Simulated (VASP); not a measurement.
**SrO2 under changes of volume**

One of the cells (14.033 Å³/atom); the others are scaled copies at fixed shape and fractional positions:

```
Sr O
1.0
    -1.78676    1.78676    3.29669
     1.78676   -1.78676    3.29669
     1.78676    1.78676   -3.29669
Sr O
1 2
Direct
  0.00000 0.00000 0.00000
  0.60300 0.60300 0.00000
  0.39700 0.39700 0.00000
```

```yaml
Program: VASP 6.6.1
Functional: PBE
Potentials_or_basis: VASP PAW PBE potentials, release 64 (Sr_sv, O)
Cutoff: 520 eV
k_mesh: 11 × 11 × 11
Occupations: fermi-dirac, width 0.05 eV
Spin: no spin polarisation
```

```csv
volume (Å³/atom),energy over the lowest point (meV/atom),pressure (GPa),gap on the mesh (eV),largest force (eV/Å)
12.932,126.44,20.6,2.09,6.729
13.207,93.49,17.3,2.15,6.255
13.483,65.93,14.3,2.20,5.810
14.033,?,?,?,?
14.308,10.66,7.0,2.33,4.626
14.583,0.00,5.0,2.37,4.276
```

Q: What does the run at 14.033 Å³/atom give?

A: Energy over the lowest point 24.96 meV/atom; pressure 9.2 GPa; gap on the mesh 2.29 eV; largest force 4.997 eV/Å.

Worked out: A Birch-Murnaghan fit of order 3 (a polynomial in V^(-2/3)) to the other rows has no minimum within the range. It gives 24.96 meV/atom at 14.033 Å³/atom, against the run's 24.96, and -dE/dV = 9.4 GPa, against 9.2. A straight line through the other rows of the gap, of slope 2.29 eV per unit of ln V, gives 2.29 eV, against the run's 2.29.

Energies are extrapolated to zero smearing.

Caveats: an odd mesh through Γ misses points on the zone boundary, where band edges often lie; forces of over 1 eV/Å show positions far from the minimum, so gaps and moduli don't describe the material at rest. Spin-orbit coupling on Sr is left out.

Time and hardware: 6 timed runs behind this (PBE equation of state; inputs of 3 atoms) needed 43 to 66 s of wall time each (median 55 s), on one MPI rank of Intel Xeon 6975P-C (Granite Rapids). Launch command: `mpirun -np 1 vasp_std > vasp.out`. The hosts were shared with other jobs, which can slow a run.
